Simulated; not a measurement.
The system is Al2O3.

```xyz
5
Lattice="1.5008 0.8665 5.7667 -1.5008 0.8665 5.7667 0.0000 -1.7330 5.7667" Properties=species:S:1:pos:R:3 pbc="T T T"
Al    0.0000    0.0000    5.3066
Al    0.0000    0.0000   13.9623
O     0.0000    0.0000    3.3475
O     0.0000    0.0000    7.2293
O     0.0000    0.0000   16.8128
```

Measurements of this composition are mostly on another form, of space group No. 167.

```yaml
Program: an electronic-structure code
Task: relaxation of cell and atoms
Functional: LDA
Potentials_or_basis: built-in PAW
Cutoff: "420 eV (not typed: the program's choice for these potentials)"
k_mesh: 10 × 10 × 10
Occupations: fermi-dirac, width 0.05 eV
Spin: no spin polarisation
```

At the start: volume 9.00 Å³/atom.

Question: How do energy, volume and symmetry change on relaxing?

Answer: It ends after 7 steps and the volume is 8.84 Å³/atom (-1.7 %); space group R3m (No. 160, to 0.05 Å).

The path:
| step | energy change (eV) | largest force (eV/Å) | volume (Å³) |
| --- | --- | --- | --- |
| 1 | 0.0000 | 0.0186 | 45.00 |
| 2 | -0.0095 | 0.0320 | 44.64 |
| 3 | -0.0150 | 0.0141 | 44.24 |
| 4 | -0.0149 | 0.0069 | 44.25 |
| 5 | -0.0100 | 0.0068 | 44.25 |
| 6 | -0.0103 | 0.0032 | 44.22 |
| 7 | -0.0100 | 0.0032 | 44.22 |

Final structure:
```
Al O
1.0
     1.49406    0.86260    5.71831
    -1.49406    0.86260    5.71831
     0.00000   -1.72519    5.71831
Al O
2 3
Direct
  0.30666 0.30666 0.30666
  0.80702 0.80702 0.80702
  0.19357 0.19357 0.19357
  0.41790 0.41790 0.41790
  0.97186 0.97186 0.97186
```

Caveat: the plane-wave basis is chosen anew once the cell has moved, so the energies of steps on either side of that aren't comparable; the pressure holds a Pulay correction of +1.2 GPa for the finite cutoff; the PAW data sets come from PBE, with cores solved anew for the run's functional, which leaves a small shift of forces and pressure.

A run of the LDA cell relaxation behind this (5 atoms in its input) took 31 s of wall time on 2 threads of Arm Neoverse V2, with a peak memory of 0.39 GiB. The command was `dft run input.yaml --threads 2 --pin off --max-ram 5632MiB --backend cpu --events-out ev --progress --plain --runs-dir out`. The host was shared, so the time is rough. The program was a development build.
